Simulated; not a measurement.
Rb₂PdBr₆: levels and charges under dearer methods

A database entry relaxed whole under r2SCAN at zero pressure (Fm-3m, No. 225):

```yaml
crystal:
  lattice:
    - [0.00000, 5.23924, 5.23924]
    - [5.23924, 0.00000, 5.23924]
    - [5.23924, 5.23924, 0.00000]
  atoms:
    - { symbol: Rb, position: [0.25000, 0.25000, 0.25000] }
    - { symbol: Rb, position: [0.75000, 0.75000, 0.75000] }
    - { symbol: Pd, position: [0.00000, 0.00000, 0.00000] }
    - { symbol: Br, position: [0.76227, 0.23773, 0.23773] }
    - { symbol: Br, position: [0.23773, 0.76227, 0.23773] }
    - { symbol: Br, position: [0.23773, 0.76227, 0.76227] }
    - { symbol: Br, position: [0.76227, 0.23773, 0.76227] }
    - { symbol: Br, position: [0.23773, 0.23773, 0.76227] }
    - { symbol: Br, position: [0.76227, 0.76227, 0.23773] }
```

Its volume is 31.96 Å³ an atom, +14.4 % against the entry's 27.94, which is old or was flagged in a check.

Single points on this cell with plane-wave PAW DFT (r2SCAN 500 eV, hybrids 420 eV; fermi-dirac occupations of width 0.100 eV; no moments): r2SCAN on a 6×6×6 Γ-centred mesh; HSE06 on a 4×4×4 Γ-centred mesh; PBE0 on a 4×4×4 Γ-centred mesh.

Problem. How do gap, pressure and charges move from level to level?

Solution. The runs give:

| level | gap (eV), or kind | pressure (GPa) | Bader charge of Rb (e) | Bader charge of Pd (e) | Bader charge of Br (e) |
| --- | --- | --- | --- | --- | --- |
| r2SCAN | 0.70 | 0.0 | +0.87 | +0.72 | -0.41 |
| HSE06 | 1.41 | -0.1 | +0.87 | +0.69 | -0.41 |
| PBE0 | 2.10 | -0.2 | +0.87 | +0.70 | -0.41 |

Under r2SCAN the gap is 0.70 eV, over mesh and band path. HSE06 moves it by +0.71 eV and PBE0 by +1.40 eV; PBE0 keeps its exact exchange at long range, which widens the gap over HSE06's by 0.69 eV on their common mesh.

Caveats: the relaxation kept the start's symmetry; HSE06 is read on its mesh and at the zone's corners, PBE0 on its mesh alone; the relaxed cell lies far from the entry, by an error of the functional or of the entry; hybrid pressures are good to a few tenths of a GPa; no spin-orbit coupling, which narrows gaps of heavier elements; pressure is positive in compression.

Time and hardware: 4 timed runs behind this (inputs of 9 atoms) needed 14 to 89 s of wall time each, on 4 threads of AMD EPYC 9R45 (Zen 5). Launch command: `dft run input.yaml --threads 4 --pin off --max-ram 10240MiB --backend cpu --events-out ev --progress --plain --runs-dir out`. The hosts were shared with other jobs. The program was a development build.
